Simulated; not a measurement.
## MgZnO2 under changes of volume

One of the cells (9.921 Å³/atom); the others are scaled copies at fixed shape and fractional positions:

```
Zn Mg O
1.0
     1.52181    0.87862    4.94647
    -1.52181    0.87862    4.94647
     0.00000   -1.75724    4.94647
Zn Mg O
1 1 2
Direct
  0.50000 0.50000 0.50000
  0.00000 0.00000 0.00000
  0.74709 0.74709 0.74709
  0.25291 0.25291 0.25291
```

The cell comes from a database or a generator and needn't be the stable form of this composition.

```yaml
Program: an electronic-structure code
Functional: LDA
Potentials_or_basis: all-electron LAPW, scalar-relativistic
Cutoff: 320 eV (chosen from the basis error)
Basis_error_allowed: 0.002 eV/atom
k_mesh: 10 × 10 × 10
Occupations: fermi-dirac, width 0.05 eV
Spin: no spin polarisation
```

```csv
volume (Å³/atom),energy over the lowest point (meV/atom),pressure (GPa),gap on the mesh (eV),largest force (eV/Å)
9.326,0.00,-3.1,2.76,0.251
9.524,6.10,-6.7,2.62,0.267
9.722,16.33,-9.8,2.48,0.280
9.921,30.24,-12.6,2.35,0.290
10.119,47.43,-15.1,2.22,0.299
10.318,67.54,-17.3,2.10,0.305
10.516,?,?,?,?
```

Problem. What does the run at 10.516 Å³/atom give?

Solution. Energy over the lowest point 90.24 meV/atom; pressure -19.3 GPa; gap on the mesh 1.98 eV; largest force 0.310 eV/Å.

Worked out: A Birch-Murnaghan fit of order 3 (a polynomial in V^(-2/3)) to the other rows has its minimum at 9.17 Å³/atom, just outside them, with B0 = V·E''(V) = 190 GPa and B' = 4.5 at fixed shape and positions, which overstates the stiffness. It gives 90.15 meV/atom at 10.516 Å³/atom, against the run's 90.24, and -dE/dV = -19.3 GPa, against -19.3. A straight line through the other rows of the gap, of slope -6.55 eV per unit of ln V, extrapolates to 1.97 eV, against the run's 1.98.

Energies are extrapolated to zero smearing.

A mesh can miss the band edges.

Time and hardware: 7 timed runs behind this (LDA single point; inputs of 4 atoms) took 30 to 33 s of wall time each (median 31 s), on 2 threads of Arm Neoverse V1. Launch command: `dft run input.yaml --threads 2 --pin off --max-ram 6144MiB --backend cpu --events-out ev --progress --plain --runs-dir out`. The hosts were shared, and the program was a development build.
